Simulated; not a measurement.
Space group P4_2/mnm (No. 136). a = 4.427 Å, b = 4.427 Å, c = 4.809 Å, α = 90.00°, β = 90.00°, γ = 90.00°
| atom | site | symmetry | x | y | z |
| --- | --- | --- | --- | --- | --- |
| C | 2a | m.mm | 0.5000 | 0.5000 | 0.5000 |
| O | 4f | m.2m | 0.3133 | 0.6867 | 0.5000 |

Equation of state of this CO$_{2}$ structure (not necessarily the ground state), with shape and atoms relaxed at each volume where symmetry leaves them free. All numbers below come from an electronic-structure code, DFT PBE+D3(BJ), scalar-relativistic, plane waves, PAW.

Plane waves to 420 eV, a k mesh through Γ of 6×6×6 on the computed 6-atom cell and Gaussian smearing (0.02 eV); no spin polarisation.

```json
{"V (Å³/atom)": "13.821", "E − E(largest V) (meV/atom)": "4.33", "P (GPa)": "1.21", "gap on mesh (eV)": "6.63"}
{"V (Å³/atom)": "14.292", "E − E(largest V) (meV/atom)": "1.43", "P (GPa)": "0.82", "gap on mesh (eV)": "6.61"}
{"V (Å³/atom)": "14.763", "E − E(largest V) (meV/atom)": "-0.47", "P (GPa)": "0.49", "gap on mesh (eV)": "6.59"}
{"V (Å³/atom)": "15.235", "E − E(largest V) (meV/atom)": "-1.53", "P (GPa)": "0.24", "gap on mesh (eV)": "6.57"}
{"V (Å³/atom)": "15.706", "E − E(largest V) (meV/atom)": "-1.92", "P (GPa)": "0.03", "gap on mesh (eV)": "6.55"}
{"V (Å³/atom)": "16.177", "E − E(largest V) (meV/atom)": "-1.76", "P (GPa)": "-0.10", "gap on mesh (eV)": "6.55"}
{"V (Å³/atom)": "16.648", "E − E(largest V) (meV/atom)": "-1.26", "P (GPa)": "-0.22", "gap on mesh (eV)": "6.54"}
{"V (Å³/atom)": "17.276", "E − E(largest V) (meV/atom)": "0.00", "P (GPa)": "-0.34", "gap on mesh (eV)": "6.54"}
```

Q: Fit a third-order Birch–Murnaghan equation to E(V).

A: V0 = 15.81 Å³/atom, B0 = 6 GPa, B0' = 6.7.

This rutile-type form isn't the usual stable structure of the compound.

Wall times with 6 atoms in the input, where recorded: PBE+D3(BJ) cell relaxation, 4.1 s on 2 threads of Arm Neoverse V2; PBE+D3(BJ) fixed-volume relaxation (7 runs), 7.8 to 11 s each on one thread (processor not recorded). The times give a sense of scale, and aren't a controlled comparison. Some hosts were shared, and the program was a development build.
